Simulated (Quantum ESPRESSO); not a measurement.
# SnSeS (P3m1) in Quantum ESPRESSO: notebook

The runs below take SnSeS through single point, equation of state, with LDA.

All numbers are computed with Quantum ESPRESSO 7.5; they aren't measurements. Logs are shortened: lines on timing, memory, paths and dates and some standing lists are left out, and cuts for length are marked.

## 1. Starting point

The structure is trigonal, space group P3m1 (No. 156). Conventional cell: a = 3.760 Å, b = 3.760 Å, c = 6.364 Å, α = 90.00°, β = 90.00°, γ = 120.00°. Around Sn (site symmetry 3m) lie 3 S at 2.61 Å and 3 Se at 2.69 Å. Se (site symmetry 3m) is surrounded by 3 Sn at 2.69 Å. Around S (site symmetry 3m) lie 3 Sn at 2.61 Å.

The cell comes from a database or a generator and needn't be the stable form of this composition.

## 2. Single point, LDA, 24.42 Å³/atom

File pw.in:

```
&CONTROL
  calculation = 'scf'
  prefix = 'pwscf'
  outdir = './tmp'
  pseudo_dir = './pseudo'
  tstress = .true.
  disk_io = 'nowf'
/
&SYSTEM
  ibrav = 0
  nat = 3
  ntyp = 3
  ecutwfc = 68
  ecutrho = 544
  nbnd = 20
  occupations = 'smearing'
  smearing = 'fd'
  degauss = 0.00367493
/
&ELECTRONS
  conv_thr = 6d-10
  electron_maxstep = 120
  mixing_beta = 0.5
/
ATOMIC_SPECIES
Sn   118.7100 sn_lda_v1.4.uspp.F.UPF
Se    78.9710 se_lda_v1.uspp.F.UPF
S     32.0600 s_lda_v1.4.uspp.F.UPF
CELL_PARAMETERS angstrom
   3.6834423407    0.0000000000    0.0000000000
  -1.8417211703    3.1899546404    0.0000000000
   0.0000000000    0.0000000000    6.2341104953
ATOMIC_POSITIONS crystal
Sn     0.3333333333    0.6666666667    0.0076460600
Se     0.0000000000    0.0000000000    0.7577104000
S      0.6666666667    0.3333333333    0.2346445400
K_POINTS automatic
8 8 4 0 0 0
```

Potentials or basis: GBRV 1.5 LDA.

Launch:

```sh
$ OMP_NUM_THREADS=1 mpirun -n 2 pw.x -nk 2 -in pw.in > pw.out
```

pw.out:

```text
This program is part of the open-source Quantum ESPRESSO suite
     for quantum simulation of materials; please cite
[... 13 lines left out ...]
     --------------------
     sticks:   dense  smooth     PW     G-vecs:    dense   smooth      PW
     Sum        1813     913    253               105879    37441    5829

     Using Slab Decomposition

     bravais-lattice index     =            0
     lattice parameter (alat)  =       6.9607  a.u.
     unit-cell volume          =     494.3215 (a.u.)^3
     number of atoms/cell      =            3
     number of atomic types    =            3
     number of electrons       =        26.00
     number of Kohn-Sham states=           20
     kinetic-energy cutoff     =      68.0000  Ry
     charge density cutoff     =     544.0000  Ry
     scf convergence threshold =      6.0E-10
     mixing beta               =       0.5000
     number of iterations used =            8  plain     mixing
     Exchange-correlation=  SLA  PZ   NOGX NOGC
                           (   1   1   0   0   0   0   0)

     celldm(1)=   6.960697  celldm(2)=   0.000000  celldm(3)=   0.000000
     celldm(4)=   0.000000  celldm(5)=   0.000000  celldm(6)=   0.000000

     crystal axes: (cart. coord. in units of alat)
               a(1) = (   1.000000   0.000000   0.000000 )
               a(2) = (  -0.500000   0.866025   0.000000 )
               a(3) = (   0.000000   0.000000   1.692469 )

     reciprocal axes: (cart. coord. in units 2 pi/alat)
               b(1) = (  1.000000  0.577350 -0.000000 )
               b(2) = (  0.000000  1.154701  0.000000 )
               b(3) = (  0.000000 -0.000000  0.590853 )

     PseudoPot. # 1 for Sn read from file:
     sn_lda_v1.4.uspp.F.UPF
     Pseudo is Ultrasoft + core correction, Zval = 14.0
     Generated by new atomic code, or converted to UPF format
     Using radial grid of  891 points,  6 beta functions with:
                l(1) =   0
                l(2) =   0
                l(3) =   1
                l(4) =   1
                l(5) =   2
                l(6) =   2
     Q(r) pseudized with  8 coefficients,  rinner =    1.350   1.350   1.350
                                                       1.350   1.350

     PseudoPot. # 2 for Se read from file:
     se_lda_v1.uspp.F.UPF
     Pseudo is Ultrasoft + core correction, Zval =  6.0
     Generated by new atomic code, or converted to UPF format
     Using radial grid of  877 points,  6 beta functions with:
                l(1) =   0
                l(2) =   0
                l(3) =   1
                l(4) =   1
                l(5) =   2
                l(6) =   2
     Q(r) pseudized with  8 coefficients,  rinner =    1.300   1.300   1.300
                                                       1.300   1.300

     PseudoPot. # 3 for S  read from file:
     s_lda_v1.4.uspp.F.UPF
     Pseudo is Ultrasoft + core correction, Zval =  6.0
     Generated by new atomic code, or converted to UPF format
     Using radial grid of  907 points,  6 beta functions with:
                l(1) =   0
                l(2) =   0
                l(3) =   1
                l(4) =   1
                l(5) =   2
                l(6) =   2
     Q(r) pseudized with  8 coefficients,  rinner =    1.300   1.300   1.300
                                                       1.300   1.300

     atomic species   valence    mass     pseudopotential
     Sn               14.00   118.71000     Sn( 1.00)
     Se                6.00    78.97100     Se( 1.00)
     S                 6.00    32.06000     S ( 1.00)

      6 Sym. Ops. (no inversion) found

   Cartesian axes

     site n.     atom                  positions (alat units)
         1        Sn     tau(   1) = (  -0.0000000   0.5773503   0.0129407  )
         2        Se     tau(   2) = (   0.0000000   0.0000000   1.2824011  )
         3        S      tau(   3) = (   0.5000000   0.2886751   0.3971285  )

     number of k points=    35  Fermi-Dirac smearing, width (Ry)=  0.0037
                       cart. coord. in units 2pi/alat
        k(    1) = (   0.0000000   0.0000000   0.0000000), wk =   0.0078125
        k(    2) = (   0.0000000   0.0000000   0.1477132), wk =   0.0156250
        k(    3) = (   0.0000000   0.0000000  -0.2954265), wk =   0.0078125
        k(    4) = (   0.0000000   0.1443376   0.0000000), wk =   0.0468750
        k(    5) = (   0.0000000   0.1443376   0.1477132), wk =   0.0468750
        k(    6) = (   0.0000000   0.1443376  -0.2954265), wk =   0.0468750
[... 27 lines left out ...]
        k(   34) = (  -0.1250000  -0.3608439   0.1477132), wk =   0.0937500
        k(   35) = (  -0.1250000  -0.5051815   0.1477132), wk =   0.0937500

     Dense  grid:   105879 G-vectors     FFT dimensions: (  54,  54,  90)

     Smooth grid:    37441 G-vectors     FFT dimensions: (  40,  40,  64)

     Initial potential from superposition of free atoms

     starting charge      24.9999, renormalised to      26.0000
     Starting wfcs are   17 randomized atomic wfcs +    3 random wfcs

     Self-consistent Calculation

     iteration #  1     ecut=    68.00 Ry     beta= 0.50
     Davidson diagonalization with overlap
     ethr =  1.00E-02,  avg # of iterations =  8.4

     total energy              =    -226.12252399 Ry
     estimated scf accuracy    <       0.49591844 Ry

     iteration #  2     ecut=    68.00 Ry     beta= 0.50
     Davidson diagonalization with overlap
     ethr =  1.91E-03,  avg # of iterations =  2.0

     total energy              =    -226.23573187 Ry
     estimated scf accuracy    <       0.07643146 Ry

     iteration #  3     ecut=    68.00 Ry     beta= 0.50
     Davidson diagonalization with overlap
     ethr =  2.94E-04,  avg # of iterations =  3.5
[... 36 lines left out ...]
     total energy              =    -226.25522399 Ry
     estimated scf accuracy    <       0.00000069 Ry

     iteration #  9     ecut=    68.00 Ry     beta= 0.50
     Davidson diagonalization with overlap
     ethr =  2.66E-09,  avg # of iterations =  2.0

     total energy              =    -226.25522409 Ry
     estimated scf accuracy    <       0.00000004 Ry

     iteration # 10     ecut=    68.00 Ry     beta= 0.50
     Davidson diagonalization with overlap
     ethr =  1.47E-10,  avg # of iterations =  8.1

     End of self-consistent calculation

          k = 0.0000 0.0000 0.0000 (  4621 PWs)   bands (ev):

   -14.8743 -14.8743 -14.8209 -14.7979 -14.7979  -7.9530  -5.9889   0.3197
     5.2352   5.2352   5.9102   6.1847   6.1847   7.6625   9.4447  11.1371
    11.1371  14.1944  15.3536  15.3537

          k = 0.0000 0.0000 0.1477 (  4657 PWs)   bands (ev):

   -14.8743 -14.8743 -14.8209 -14.7980 -14.7980  -7.9041  -6.1035   0.6707
     4.9852   5.2266   5.2266   6.2120   6.2120   8.3198   9.4861  11.0474
    11.0474  14.4077  15.1354  15.1354

          k = 0.0000 0.0000-0.2954 (  4638 PWs)   bands (ev):

   -14.8743 -14.8743 -14.8208 -14.7980 -14.7980  -7.8500  -6.2202   1.1104
     4.2069   5.2183   5.2183   6.2391   6.2391   8.7299   9.5344  10.9612
    10.9612  14.6169  14.9590  14.9590
[... 43 lines left out ...]
          k = 0.0000 0.4330 0.1477 (  4689 PWs)   bands (ev):

   -14.9441 -14.8442 -14.8295 -14.7736 -14.7728  -6.5032  -5.3830  -0.7382
     1.8332   3.6878   3.7002   5.2586   5.8424   7.3764  10.6033  12.3232
    12.4666  12.8978  14.8302  16.1689

          k = 0.0000 0.4330-0.2954 (  4670 PWs)   bands (ev):

   -14.9442 -14.8442 -14.8295 -14.7735 -14.7728  -6.4599  -5.4446  -0.7010
     1.6187   3.7403   4.0743   5.2019   5.7501   7.4878  10.6531  11.5820
    12.4690  12.6782  16.0032  16.5932

          k = 0.0000-0.5774 0.0000 (  4694 PWs)   bands (ev):

   -14.9569 -14.8431 -14.8338 -14.7656 -14.7643  -6.0276  -5.3931  -1.1091
     1.4762   3.3812   3.4650   5.1444   5.8996   7.4186  10.2255  11.8222
    12.1152  13.3473  15.8004  16.4182

          k = 0.0000-0.5774 0.1477 (  4700 PWs)   bands (ev):

   -14.9570 -14.8432 -14.8338 -14.7656 -14.7643  -5.9990  -5.4132  -1.1635
     1.3168   3.5093   3.6840   5.3912   5.7829   7.1901  10.3647  11.8909
    12.3467  12.4162  15.5897  17.1038

          k = 0.0000-0.5774-0.2954 (  4700 PWs)   bands (ev):

   -14.9571 -14.8432 -14.8339 -14.7655 -14.7643  -5.9676  -5.4360  -1.2144
     1.1744   3.5570   4.0823   5.4097   5.6664   7.1857  10.5277  11.2493
    12.0534  12.7537  16.2992  16.7449

          k = 0.1250 0.2165 0.0000 (  4675 PWs)   bands (ev):

   -14.9009 -14.8593 -14.8106 -14.8053 -14.7891  -7.4362  -5.6470   0.2643
     3.1182   3.4780   5.0480   5.5510   6.0454   8.8737  10.8539  11.1221
    12.1003  13.4366  14.1211  15.6560

          k = 0.1250 0.2165 0.1477 (  4670 PWs)   bands (ev):

   -14.9009 -14.8593 -14.8107 -14.8053 -14.7891  -7.3889  -5.7463   0.4268
     3.2106   3.5867   4.8530   5.3806   5.8747   8.8300  10.8995  11.3683
    12.2494  13.2094  14.5199  15.0497

          k = 0.1250 0.2165-0.2954 (  4674 PWs)   bands (ev):
[... 65 lines left out ...]
          k = 0.2500 0.5774 0.1477 (  4682 PWs)   bands (ev):

   -14.9202 -14.8811 -14.8093 -14.7853 -14.7697  -5.6643  -5.3505  -1.3313
     1.8471   2.2239   2.9494   5.0359   5.4409   8.3677  11.6397  12.1139
    12.8604  13.5918  15.0401  15.7930

          k = 0.2500 0.5774-0.2954 (  4680 PWs)   bands (ev):

   -14.9203 -14.8811 -14.8093 -14.7853 -14.7696  -5.6465  -5.3585  -1.3196
     1.7036   2.0926   2.8321   5.5027   5.7499   8.6911  11.2516  11.2549
    12.7695  13.9501  14.4342  15.6831

          k = 0.0000-0.1443 0.1477 (  4671 PWs)   bands (ev):

   -14.8849 -14.8662 -14.8144 -14.8032 -14.7967  -7.7291  -5.9734   0.6443
     3.9864   4.8361   4.9880   5.5920   6.2386   8.8441  10.1592  11.1671
    11.3606  13.7851  14.5821  15.5908

          k = 0.0000-0.2887 0.1477 (  4681 PWs)   bands (ev):

   -14.9136 -14.8513 -14.8186 -14.7927 -14.7888  -7.2268  -5.6540   0.3084
     2.4489   3.9591   4.1865   5.6516   6.0765   8.4936  10.4426  11.8415
    12.0271  12.9463  14.8523  15.9946

          k = 0.0000-0.4330 0.1477 (  4689 PWs)   bands (ev):

   -14.9441 -14.8442 -14.8295 -14.7736 -14.7728  -6.5044  -5.3877  -0.6173
     1.5818   3.5377   3.6874   5.6681   5.8753   7.6307  10.3903  11.6274
    12.3427  12.5647  15.8841  16.7566

          k =-0.1250-0.3608 0.1477 (  4685 PWs)   bands (ev):

   -14.9251 -14.8547 -14.8197 -14.7932 -14.7722  -6.7649  -5.4379  -0.2433
     1.9960   3.2198   3.9129   5.2801   5.8164   8.5334  10.8600  11.9556
    12.1816  12.9444  14.6111  16.0000

          k =-0.1250-0.5052 0.1477 (  4680 PWs)   bands (ev):

   -14.9435 -14.8540 -14.8261 -14.7756 -14.7652  -6.0647  -5.3435  -1.0509
     1.4737   3.0011   3.5348   5.2531   5.6075   7.9588  11.0246  11.9095
    12.0854  12.7077  15.6590  16.8006

     the Fermi energy is     6.7314 ev

!    total energy              =    -226.25522416 Ry
     estimated scf accuracy    <          5.9E-10 Ry
     smearing contrib. (-TS)   =      -0.00000061 Ry
     internal energy E=F+TS    =    -226.25522355 Ry

     The total energy is F=E-TS. E is the sum of the following terms:
     one-electron contribution =    -101.76117369 Ry
     hartree contribution      =      65.61683346 Ry
     xc contribution           =     -80.25028201 Ry
     ewald contribution        =    -109.86060132 Ry

     convergence has been achieved in  10 iterations

     Computing stress (Cartesian axis) and pressure

          total   stress  (Ry/bohr**3)                   (kbar)     P=       21.25
   0.00013767  -0.00000000   0.00000000           20.25       -0.00        0.00
  -0.00000000   0.00013767   0.00000000           -0.00       20.25        0.00
   0.00000000  -0.00000000   0.00015799            0.00       -0.00       23.24

=------------------------------------------------------------------------------=
   JOB DONE.
=------------------------------------------------------------------------------=
```

Run time: 41 s. Hardware: 2 MPI ranks of Intel Xeon 6975P-C (Granite Rapids), shared host; peak memory 0.56 GiB.

Results:

```
Free energy            : -3078.3591 eV
Pressure               : 2.1 GPa
Band gap on the k mesh : 0.95 eV, indirect (least direct gap 1.41 eV)
```

Caveat: spin-orbit coupling is left out, which moves the levels of the heavy elements.

## 3. Single point, LDA, 24.94 Å³/atom

Edit pw.in of step 2 so:

```diff
@@ -29,5 +29,5 @@
 CELL_PARAMETERS angstrom
-   3.6834423407    0.0000000000    0.0000000000
-  -1.8417211703    3.1899546404    0.0000000000
-   0.0000000000    0.0000000000    6.2341104953
+   3.7093829301    0.0000000000    0.0000000000
+  -1.8546914651    3.2124198498    0.0000000000
+   0.0000000000    0.0000000000    6.2780141284
 ATOMIC_POSITIONS crystal
```

Potentials or basis: GBRV 1.5 LDA.

Launch:

```sh
$ OMP_NUM_THREADS=1 mpirun -n 2 pw.x -nk 2 -in pw.in > pw.out
```

Run time: 48 s. Hardware: 2 MPI ranks of Intel Xeon 6975P-C (Granite Rapids), shared host; peak memory 0.58 GiB.

The run converged. Its results:

```
Free energy            : -3078.3725 eV
Pressure               : 0.5 GPa
Band gap on the k mesh : 0.91 eV, indirect (least direct gap 1.37 eV)
```

Caveat: spin-orbit coupling is left out, which moves the levels of the heavy elements.

## 4. Single point, LDA, 25.46 Å³/atom

Edit pw.in of step 3 so:

```diff
@@ -29,5 +29,5 @@
 CELL_PARAMETERS angstrom
-   3.7093829301    0.0000000000    0.0000000000
-  -1.8546914651    3.2124198498    0.0000000000
-   0.0000000000    0.0000000000    6.2780141284
+   3.7349656898    0.0000000000    0.0000000000
+  -1.8674828449    3.2345751696    0.0000000000
+   0.0000000000    0.0000000000    6.3213121458
 ATOMIC_POSITIONS crystal
```

Launch:

```sh
$ OMP_NUM_THREADS=1 mpirun -n 2 pw.x -nk 2 -in pw.in > pw.out
```

Run time: 43 s. Hardware: 2 MPI ranks of Intel Xeon 6975P-C (Granite Rapids), shared host; peak memory 0.58 GiB.

Results (log left out):

```yaml
Free_energy: -3078.3705 eV
Pressure: -1.0 GPa
Band_gap_on_the_k_mesh: 0.87 eV, indirect (least direct gap 1.27 eV)
```

Caveat: spin-orbit coupling is left out, which moves the levels of the heavy elements.

## 5. Single point, LDA, 25.98 Å³/atom

Edit pw.in of step 4 so:

```diff
@@ -29,5 +29,5 @@
 CELL_PARAMETERS angstrom
-   3.7349656898    0.0000000000    0.0000000000
-  -1.8674828449    3.2345751696    0.0000000000
-   0.0000000000    0.0000000000    6.3213121458
+   3.7602027100    0.0000000000    0.0000000000
+  -1.8801013550    3.2564310702    0.0000000000
+   0.0000000000    0.0000000000    6.3640250100
 ATOMIC_POSITIONS crystal
```

Launch:

```sh
$ OMP_NUM_THREADS=1 mpirun -n 2 pw.x -nk 2 -in pw.in > pw.out
```

Wall time 51 s (2 MPI ranks of Intel Xeon 6975P-C (Granite Rapids), shared host); peak memory 0.6 GiB.

The run converged. Its results:

```yaml
Free_energy: -3078.3549 eV
Pressure: -2.3 GPa
Band_gap_on_the_k_mesh: 0.84 eV, indirect (least direct gap 1.17 eV)
```

Caveat: spin-orbit coupling is left out, which moves the levels of the heavy elements.

## 6. Single point, LDA, 26.50 Å³/atom

Edit pw.in of step 5 so:

```diff
@@ -29,5 +29,5 @@
 CELL_PARAMETERS angstrom
-   3.7602027100    0.0000000000    0.0000000000
-  -1.8801013550    3.2564310702    0.0000000000
-   0.0000000000    0.0000000000    6.3640250100
+   3.7851054404    0.0000000000    0.0000000000
+  -1.8925527202    3.2779974674    0.0000000000
+   0.0000000000    0.0000000000    6.4061720993
 ATOMIC_POSITIONS crystal
```

Potentials or basis: GBRV 1.5 LDA.

Launch:

```sh
$ OMP_NUM_THREADS=1 mpirun -n 2 pw.x -nk 2 -in pw.in > pw.out
```

Wall time 51 s (2 MPI ranks of Intel Xeon 6975P-C (Granite Rapids), shared host); peak memory 0.6 GiB.

The run converged. Its results:

- Free energy: -3078.3272 eV
- Pressure: -3.5 GPa
- Band gap on the k mesh: 0.81 eV, indirect (least direct gap 1.09 eV)

Caveat: spin-orbit coupling is left out, which moves the levels of the heavy elements.

## 7. Single point, LDA, 27.01 Å³/atom

Edit pw.in of step 6 so:

```diff
@@ -29,5 +29,5 @@
 CELL_PARAMETERS angstrom
-   3.7851054404    0.0000000000    0.0000000000
-  -1.8925527202    3.2779974674    0.0000000000
-   0.0000000000    0.0000000000    6.4061720993
+   3.8096847359    0.0000000000    0.0000000000
+  -1.9048423680    3.2992837617    0.0000000000
+   0.0000000000    0.0000000000    6.4477717850
 ATOMIC_POSITIONS crystal
```

Launch:

```sh
$ OMP_NUM_THREADS=1 mpirun -n 2 pw.x -nk 2 -in pw.in > pw.out
```

Run time: 52 s. Hardware: 2 MPI ranks of Intel Xeon 6975P-C (Granite Rapids), shared host; peak memory 0.62 GiB.

The run converged. Its results:

```yaml
Free_energy: -3078.2888 eV
Pressure: -4.5 GPa
Band_gap_on_the_k_mesh: 0.77 eV, indirect (least direct gap 1.01 eV)
```

Caveat: spin-orbit coupling is left out, which moves the levels of the heavy elements.

## 8. Single point, LDA, 27.53 Å³/atom

Edit pw.in of step 7 so:

```diff
@@ -29,5 +29,5 @@
 CELL_PARAMETERS angstrom
-   3.8096847359    0.0000000000    0.0000000000
-  -1.9048423680    3.2992837617    0.0000000000
-   0.0000000000    0.0000000000    6.4477717850
+   3.8339508980    0.0000000000    0.0000000000
+  -1.9169754490    3.3202988745    0.0000000000
+   0.0000000000    0.0000000000    6.4888415024
 ATOMIC_POSITIONS crystal
```

Launch:

```sh
$ OMP_NUM_THREADS=1 mpirun -n 2 pw.x -nk 2 -in pw.in > pw.out
```

Wall time 47 s (2 MPI ranks of Intel Xeon 6975P-C (Granite Rapids), shared host); peak memory 0.64 GiB.

It converged, with:

| Property | Result |
| --- | --- |
| Free energy | -3078.2409 eV |
| Pressure | -5.5 GPa |
| Band gap on the k mesh | 0.74 eV, indirect (least direct gap 0.93 eV) |

Caveat: spin-orbit coupling is left out, which moves the levels of the heavy elements.

## 9. Equation of state, LDA

Potentials or basis: GBRV 1.5 LDA.

No new run: the results of the series are fitted here.

Results:

```
Equilibrium volume                        : 25.12 Å³/atom
Bulk modulus at fixed shape and positions : 73 GPa
Pressure derivative of the bulk modulus   : 4.8
```

Energy against volume, from the lowest point:
```csv
volume (Å³/atom),energy (meV/atom)
24.417,4.46
24.936,0.00
25.456,0.66
25.975,5.87
26.495,15.11
27.015,27.91
27.534,43.89
```

Caveat: the cell was scaled at fixed shape and fractional positions, which overstates the stiffness of a crystal with free parameters, most of all of layers and chains.
